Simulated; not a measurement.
**KSnSb: the band gap up the ladder of functionals**

An exercise on one series of results from a longer session: the logs are not shown, and one member is left open.

Program: an electronic-structure code. PAW datasets, plane waves. Spin-unpolarised throughout; all numbers are computed.

## The system as given

The cell was relaxed beforehand with r2SCAN.

The symmetry is P6_3mc (No. 186, hexagonal); conventional cell a = 4.416 Å, c = 13.095 Å, 36.85 Å³ an atom. K has 4 Sb at 3.56–4.06 Å and 3 Sn at 3.68 Å; Sn has 3 Sb at 2.92 Å and 3 K at 3.68 Å; Sb has 3 Sn at 2.92 Å and 4 K at 3.56–4.06 Å.

Coordinates:

```
K Sn Sb
1.0
     4.41575    0.00000    0.00000
    -2.20787    3.82415    0.00000
     0.00000    0.00000   13.09453
K Sn Sb
2 2 2
Direct
  0.33333 0.66667 0.70218
  0.66667 0.33333 0.20218
  0.00000 0.00000 0.00002
  0.00000 0.00000 0.50002
  0.33333 0.66667 0.39190
  0.66667 0.33333 0.89190
```

Set-up of the first run:

Input file input.yaml:

```yaml
crystal:
  lattice:
    - [4.4157477026, 0.0, 0.0]
    - [-2.2078738513, 3.8241496872, 0.0]
    - [0.0, 0.0, 13.0945290112]
  atoms:
    - { symbol: K, position: [0.3333333333, 0.6666666667, 0.7021764879] }
    - { symbol: K, position: [0.6666666667, 0.3333333333, 0.2021764879] }
    - { symbol: Sn, position: [0.0, 0.0, 1.94688e-05] }
    - { symbol: Sn, position: [0.0, 0.0, 0.5000194688] }
    - { symbol: Sb, position: [0.3333333333, 0.6666666667, 0.3919040432] }
    - { symbol: Sb, position: [0.6666666667, 0.3333333333, 0.8919040432] }
kpoints:
  mp_grid: { grid: [6, 6, 2] }
  band_path:
    path:
      - [[0.0, 0.0, 0.0], [0.5, 4.084506985055e-17, 6.289216633811e-35], [0.3333333333333, 0.3333333333333, 4.192811089238e-35], [0.0, 0.0, 0.0], [1.496154362998e-52, 3.014295499e-52, 0.5], [0.5, 4.084506985055e-17, 0.5], [0.3333333333333, 0.3333333333333, 0.5], [1.496154362998e-52, 3.014295499e-52, 0.5]]
      - [[0.5, 4.084506985055e-17, 0.5], [0.5, 4.084506985055e-17, 6.289216633811e-35]]
      - [[0.3333333333333, 0.3333333333333, 0.5], [0.3333333333333, 0.3333333333333, 4.192811089238e-35]]
    npoints: 10
hamiltonian:
  xc: pbe
scf:
  occupations: { method: fermi_dirac, width: 0.02 }
  n_extra_bands: 5
output:
  forces: true
  stress: true
  eigenvalues: true
  write_density: true
  write_potential: true
  elf: true
  volumetric_format: npy
```

Run with:

```
$ dft run input.yaml --threads 2 --pin off --max-ram 20275MiB --backend cpu --events-out ev --progress --plain --runs-dir out
```

Steps of the session up to this table: Band structure with PBE; r2SCAN at the same geometry; Single point with HSE06; PBE+SOC at the same geometry; Single point with PBE0; LDA; DDH-PBE0; r2SCAN0 at the same geometry.

One table of the session follows, with a row left open; its other results are not shown here.

```
   level  gap (eV)
     PBE      0.27
  r2SCAN      0.54
   HSE06         ?
 PBE+SOC      0.18
    PBE0      1.21
     LDA      0.22
DDH-PBE0      0.52
 r2SCAN0      1.42
```

Estimate the missing values for HSE06.

**Answer.** gap (eV): 0.67. In the column «gap (eV)» it lies between r2SCAN (0.54) and PBE0 (1.21).

Against HSE06, PBE is short by 0.40 eV, at 41 % of it, and r2SCAN 81 %. PBE0 lies 0.54 eV above HSE06, which differs from it by screening the long-range exchange.

Caveats from the session: Warnings in the runs' records: stress scf threshold loose, stress exchange threshold loose.

Cost: 8 timed runs behind this (inputs of 6 atoms) took 5.4 s to 2.4 min of wall time each (median 44 s), on 2 threads of AMD EPYC 7R13 (Zen 3), plus one NVIDIA H100 GPU for 5 of the runs. Among them: LDA single point, 5.4 s on 2 threads; r2SCAN single point, 11 s on 2 threads; PBE band structure, 16 s on 2 threads; r2SCAN0 single point, 73 s on one NVIDIA H100 GPU, with 2 threads; HSE06 single point, 1.8 min on one NVIDIA H100 GPU, with 2 threads; PBE0 single point, 1.8 min on one NVIDIA H100 GPU, with 2 threads. Each time covers all that its run computed. The hosts were shared, so the times are rough. The program was a development build.
